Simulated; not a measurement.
Computed with an electronic-structure code, not measured. Plane-wave DFT: an element X is put into a periodic supercell of the crystal below and the atoms relax. X is one of the candidates, and is told by the neutral defect's formation energy over the elements (uncorrected), its moments where the run had spin, and its relaxed neighbours, eight at most.

```
cell
1.0
    -3.3081    3.3081    2.9885
     3.3081   -3.3081    2.9885
     3.3081    3.3081   -2.9885
Zr Si O
2 2 8
Direct
  0.0000 0.0000 0.0000
  0.7500 0.2500 0.5000
  0.5000 0.5000 0.0000
  0.2500 0.7500 0.5000
  0.1346 0.3190 0.8156
  0.0690 0.7533 0.6844
  0.0690 0.3846 0.3156
  0.5033 0.3190 0.1844
  0.6810 0.4967 0.8156
  0.6154 0.9310 0.6844
  0.2467 0.9310 0.3156
  0.6810 0.8654 0.1844
```

| quantity | value |
| --- | --- |
| host atoms in supercell | 36 |
| functional | PBEsol |
| wave cutoff | 420 eV |
| k mesh | 2, 2, 2 |
| k shift | 0, 0, 0 mesh steps |
| gaussian smearing | 0.02 eV |
| start displacement | 0 angstrom |
| electrons started on | no chosen atoms |
| candidate elements | Li, C, Sc, Ti, Fe, In |
| found formation energy | 2.497 eV |
| found largest move from host sites | 0.076 angstrom |

```
supercell vector  supercell times a (host cell vectors)  supercell times b (host cell vectors)  supercell times c (host cell vectors)
               A                                      0                                     -1                                     -1
               B                                      1                                      0                                      1
               C                                     -2                                     -1                                      0
```

```csv
change element,change kind,change place a (host cell vectors),change place b (host cell vectors),change place c (host cell vectors)
X,on Zr,-1,-1,0
```

```
found neighbour element  found neighbour distance (angstrom)
                      O                                  2.1
                      O                                  2.1
                      O                                  2.1
                      O                                  2.1
                      O                                 2.19
                      O                                 2.19
                      O                                 2.19
                      O                                 2.19
```

Task: Which element is X?

Result: Ti.

Caveats: the atoms kept the symmetry of the start, so a distorted state could lie lower; the supercell is small.

Run times: 4 timed runs behind this (inputs of 12 to 36 atoms) needed 3.7 to 20 s of wall time each, on 8 threads of Arm Neoverse V1. Among them: PBEsol single point (36 atoms), 3.7 s; PBEsol cell relaxation (12 atoms), 19 s; PBEsol relaxation (36 atoms), 20 s. Launch command: `dft run input.yaml --threads 8 --pin off --max-ram 16384MiB --backend cpu --events-out ev --progress --plain --runs-dir out`. This isn't a like-for-like benchmark. The machines were shared, so the times are rough. The program was a development build.
